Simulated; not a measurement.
The system is GdSi2Ru2.

```
Gd Ru Si
1.0
    -2.08809    2.08809    4.80359
     2.08809   -2.08809    4.80359
     2.08809    2.08809   -4.80359
Gd Ru Si
1 2 2
Direct
  0.00000 0.00000 0.00000
  0.75000 0.25000 0.50000
  0.25000 0.75000 0.50000
  0.63350 0.63350 0.00000
  0.36650 0.36650 0.00000
```

The cell is a database's computed one.

Base run:

| Property | Result |
| --- | --- |
| Program | unnamed code |
| Functional | PBEsol |
| Potentials or basis | built-in PAW |
| Cutoff | 420 eV |
| Density cutoff | 1680 eV |
| k mesh | 9 × 9 × 9 |
| Occupations | fermi-dirac, width 0.05 eV |
| Spin | collinear spin, ferromagnetic start |
| Starting moments | [7.0, 1.0, 1.0, 0.0, 0.0] μB |

Its results: band gap on the k mesh none (metal or under the smearing width); pressure -3.1 GPa; net moment 7.09 μB per cell; site moments Gd +6.99; Ru -0.01; Si -0.00 μB; largest force 0.034 eV/Å.

Problem. The run is repeated on the same cell with these changes: functional from PBEsol to r2SCAN; cutoff from 420 eV to 500 eV; density cutoff from 1680 eV to 2000 eV. What comes out?

Solution. Band gap on the k mesh none (metal or under the smearing width); pressure -0.3 GPa; net moment 7.19 μB per cell; site moments Gd +7.10; Ru -0.02; Si -0.01 μB; largest force 0.062 eV/Å.

Caveats: spin-orbit coupling is left out, which moves the levels of the heavy elements; without U or exact exchange the f levels are misplaced, which can shift volumes; the PAW data sets come from PBE, with cores solved anew for the run's functional, which leaves a small shift of forces and pressure; the magnetic or orbital state may not be the lowest (some runs); the density of states is complete only up to the lowest level of the last band computed (some runs).

Not every run made on this cell is shown here.

Of two timed runs behind this (inputs of 5 atoms), the shorter needed 50 s of wall time and the longer 3.7 min, on 1 to 2 threads of AMD EPYC 7R43 (Zen 3) or Intel Xeon at 2.3 GHz. Of these: PBEsol single point, 50 s on 2 threads. Launch command of the longer: `dft run input.yaml --threads 1 --pin off --max-ram 3584MiB --backend cpu --events-out ev --progress --plain --runs-dir out`. The hosts were shared, and the program was a development build.
